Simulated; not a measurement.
# SCF questions for Si

We look at Si: an experimental structure (space group Imma), with 2 atoms per cell. The computed pressure is over 10 GPa in size, so the cell is far from the computed equilibrium volume. Source: COD entry 9011656, which need not be the ambient phase.

```yaml
crystal:
  lattice:
    - [-2.25100, 2.36850, 1.27500]
    - [2.25100, -2.36850, 1.27500]
    - [2.25100, 2.36850, -1.27500]
  atoms:
    - { symbol: Si, position: [0.80700, 0.55700, 0.25000] }
    - { symbol: Si, position: [0.19300, 0.44300, 0.75000] }
```

Atoms are numbered from 1 in the order listed.

Method: DFT, PBE, PAW, plane waves, scalar-relativistic.

```
Plane-wave cutoff : 420 eV
k-point mesh      : 11×11×8 (Γ-centred)
Occupations       : Fermi–Dirac smearing, 0.1 eV
Spin              : off
```

The starting density is a sum of atomic densities corrected by a trained network, so it is already close to self-consistency.

The mesh has less symmetry than the lattice, which lowers the symmetry of the run.

Default run: converged in 6 iterations, with no gap on the k-mesh. The search for lower states is off, and runs that name a mixer don't switch to direct minimisation.

(1) Change to Broyden, β 0.7, preconditioner LDOS (limit 60 iterations). Does it converge, and to what?

(2) What happens with cutoff 300 eV (limit 60 iterations)?

(3) Outcome with density-residual threshold 1e-2 eV?

(4) What happens with density-residual threshold 1e-4 eV?

(5) What happens with tetrahedron occupations (limit 60 iterations)?

(6) Rank these settings by the iterations they needed, fewest first.
A. Broyden, β 0.3, preconditioner Kerker scaled by the density of states
B. Broyden, β 0.7, preconditioner LDOS
C. Anderson, β 0.5, history 12, no preconditioner
D. linear mixing, β 0.2, no preconditioner

Answers

(1) Converged in 4 iterations: the same free energy.

(2) Converged in 6 iterations: free energy shifted by +18.9 meV/atom, forces change by up to 0.002 eV/Å, pressure 16.0 GPa against 15.8.

(3) Converged in 6 iterations: the same free energy, the program's other tests kept it going past the loose threshold.

(4) Converged in 6 iterations: the same free energy, the program's other tests kept it going past the loose threshold.

(5) Converged in 5 iterations: free energy shifted by -1.7 meV/atom, zero-width estimate shifted by -8.0 meV/atom, forces change by up to 0.030 eV/Å, pressure 15.6 GPa against 15.8.

(6) B (4), C (5), A (6), D (20).

Cost: 9 timed runs behind this (inputs of 2 atoms) took 2.7 to 6.2 s of wall time each (median 3.7 s), on 2 threads of Arm Neoverse V1. Launch command: `dft run input.yaml --threads 2 --pin off --max-ram 5120MiB --backend cpu --events-out ev --progress --plain --runs-dir out`. The hosts were shared with other jobs. The program was a development build.
